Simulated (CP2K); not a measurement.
Runs of CP2K 2026.2 on MnBr2. Symmetry: P-3m1, No. 164, trigonal system. The conventional cell has a = 3.820 Å, b = 3.820 Å, c = 6.190 Å, α = 90.00°, β = 90.00°, γ = 120.00°. Br (site symmetry 3m) is surrounded by 3 Mn at 2.69 Å. Mn (site symmetry -3m) has 6 Br at 2.69 Å as nearest neighbours. 

```tsv
level	potentials or basis	smearing	NGRIDS	points a segment of the path (NPOINTS)	bands added on the path	CUTOFF of the grids	pressure (GPa)	moment (μB)	largest force (eV/Å)
LDA	GTH_POTENTIALS Br GTH-PADE-q7, Mn GTH-PADE-q15; TZVP-MOLOPT-PBE-GTH, TZVP-MOLOPT-SR-GTH basis	fermi-dirac 0.1 eV	4	10	4	500 Ry	(b)	5.00	0.52
r2SCAN	POTENTIAL_UZH Br GTH-SCAN-q7, Mn GTH-SCAN-q15; TZVP-MOLOPT-SCAN-GTH, TZVP-MOLOPT-SR-GTH basis	fermi-dirac 0.01 eV	5	8	4	750 Ry	0.6	5.00	0.17
PBE	POTENTIAL_UZH Br GTH-PBE-q7; GTH_POTENTIALS Mn GTH-PBE-q15; TZVP-MOLOPT-PBE-GTH, TZVP-MOLOPT-SR-GTH basis	fermi-dirac 0.01 eV	5	6	6	500 Ry	(a)	5.00	0.17
PBEsol	POTENTIAL_UZH Br GTH-PBE-q7; GTH_POTENTIALS Mn GTH-PBE-q15; TZVP-MOLOPT-PBE-GTH, TZVP-MOLOPT-SR-GTH basis	fermi-dirac 0.05 eV	4	10	6	500 Ry	-1.0	5.00	0.31
```

Alike in all rows: task band structure; spin collinear, ferromagnetic start; cell as given; k mesh 8 × 8 × 5.

Task: Estimate the missing entries.

Result: (a) 1.3; (b) -3.3.

Caveats: the cell's inner coordinates are idealised or old, which leaves forces on the atoms; the basis of atomic orbitals isn't converged, which shifts pressures, moduli and gaps; this functional lacks dispersion, which binds the layers, so the pressure and a relaxed spacing across them are unreliable (some runs); the potentials were made for another functional, which shifts forces and pressure (some runs).

Wall time of the runs with 3 atoms in the input: PBE band structure, 66 s; PBEsol band structure, 69 s; LDA band structure, 74 s; r2SCAN band structure, 2.9 min. They ran on one thread of Arm Neoverse N1. Launch command: `OMP_NUM_THREADS=1 cp2k.psmp -i mnbr2_bands.inp -o mnbr2_bands.out`. Each time covers all that its run computed. The hosts were shared, so the times are rough.
